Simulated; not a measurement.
## Debugging a calculation of Hf₃N₂

The input below was meant for crystalline Hf₃N₂, with r2SCAN, plane waves and PAW.

```yaml
crystal:
  lattice:
    - [0.843524044, 0.4870088339, 4.2150438692]
    - [-0.843524044, 0.4870088339, 4.2150438692]
    - [0.0, -0.9740176678, 4.2150438692]
  atoms:
    - { symbol: Hf, position: [0.999074, 0.999074, 0.999074] }
    - { symbol: Hf, position: [0.776915, 0.776915, 0.776915] }
    - { symbol: Hf, position: [0.222894, 0.222894, 0.222894] }
    - { symbol: "N", position: [0.387516, 0.387516, 0.387516] }
    - { symbol: "N", position: [0.502501, 0.502501, 0.502501] }
basis:
  ecutwfc: 500
kpoints:
  mp_grid: { grid: [12, 12, 12] }
hamiltonian:
  xc: r2scan
scf:
  occupations: { method: gaussian, width: 0.1 }
  max_iter: 97
output:
  forces: true
  stress: true
  eigenvalues: true
```

Command:

```bash
dft run input.yaml --threads 1 --pin off --max-ram 2560MiB --backend cpu --events-out ev --progress --plain --runs-dir out
```

The program printed (HF is the Harris–Foulkes energy, dr2 the density residual in eV):

```text
Pseudopotential: Hf, paw, valence charge 26, recommended cutoff 500 eV (meta_gga)
Pseudopotential: N, paw, valence charge 5, recommended cutoff 500 eV (meta_gga)
Crystal: 5 atoms, lattice volume = 10.389 Å³
Basis set: ecut = 500 eV, 249 PW (Γ), FFT grids on a1−a3, a2−a3, a3, exchange–correlation on 60×60×128 points (64 copies of the dense FFT grid, shifted against one another)
Bands: 53, of which v1, the nominal top of the filled ones, is band 44 counted from 1 (43 counted from 0)
Symmetry: 6 space group operations
Space group: R3m (ITA 160), of the structure as read, at distance tolerance 2.2e-5 Å
k-points: 189 of 1728 (time reversal used)
PAW frozen core: Hf, regenerated for the run's functional (the file was generated under x = pbe(κ = 0.804, μ = 0.2195), c = pbe(β = 0.0667))
PAW frozen core: N, regenerated for the run's functional (the file was generated under x = pbe(κ = 0.804, μ = 0.2195), c = pbe(β = 0.0667))
Initial density: superposition of atomic densities, corrected by the library's trained network
SCF iter   1: HF=-47738.790961 eV  Δρ=3.62e0  dr2=3.50e3  dr2_τ=5.40e2
SCF iter   2: HF=-47955.386335 eV  Δρ=4.01e0  dr2=1.62e3  dr2_τ=1.34e2
SCF iter   3: HF=-47507.259815 eV  Δρ=1.62e0  dr2=4.82e2  dr2_τ=1.82e2
SCF iter   4: HF=-47333.611980 eV  Δρ=8.99e-1  dr2=1.53e2  dr2_τ=3.10e1
   ...
SCF iter  14: HF=-47314.152682 eV  Δρ=4.75e-5  dr2=2.92e-7  dr2_τ=8.36e-8
SCF iter  15: HF=-47314.152684 eV  Δρ=3.09e-5  dr2=2.45e-7  dr2_τ=4.33e-8
SCF iter  16: F=-47314.152684 eV  HF=-47314.152684 eV  Δρ=1.27e-5  dr2=2.35e-8  dr2_τ=1.16e-9
SCF 1 converged in 16 iterations: F = -47314.152684 eV  dr2 = 2.35e-8
SCF converged after 16 iterations
Free energy (F): -47314.152684 eV
E sigma→0 (E₀):  -47314.150774 eV
Entropy (-TS):   -0.003819 eV (-0.764 meV/atom)
Fermi energy:    145.295707 eV
--- Forces (eV/Å), atoms counted from 1 ---
  atom   1  Hf    -0.00000000     0.00000000  -192.53027696
  atom   2  Hf     0.00000000    -0.00000000    19.79778230
  atom   3  Hf     0.00000000    -0.00000000   187.55019130
  atom   4  N      0.00000000     0.00000000    -6.10061812
  atom   5  N      0.00000000     0.00000000    -8.71697930
--- Stress (GPa, compression-positive) ---
    20919.055673       0.000000      -0.000000
        0.000000   20919.055673      -0.000000
        0.000000      -0.000000   20694.346983
  P = ⅓ Tr σ = 20844.1528 GPa (208441.528 kbar)
```

**Question.** The run converged, but its numbers aren't those of the intended crystal and state. Why?

**Answer.** The fault is lattice vectors converted from bohr twice. Every length is 0.529 of its true value, so the cell is crushed to 15 % of its volume. The cure is the vectors in angstrom.

Mended input, as a difference (which also takes the iteration limit of the reference run):

```diff
 crystal:
   lattice:
-    - [0.843524044, 0.4870088339, 4.2150438692]
-    - [-0.843524044, 0.4870088339, 4.2150438692]
-    - [0.0, -0.9740176678, 4.2150438692]
+    - [1.594030058, 0.9203136831, 7.9652816906]
+    - [-1.594030058, 0.9203136831, 7.9652816906]
+    - [0.0, -1.8406273662, 7.9652816906]
 scf:
-  max_iter: 97
```

The mended run converges, with a pressure of -2.02 GPa, a largest force of 0.099 eV/Å, no gap. The faulty run's energy lay 132 eV per atom higher.

The mended run took 110 s on 1 thread of Intel(R) Xeon(R) 6975P-C (Granite Rapids) (shared host), peak memory 0.98 GiB.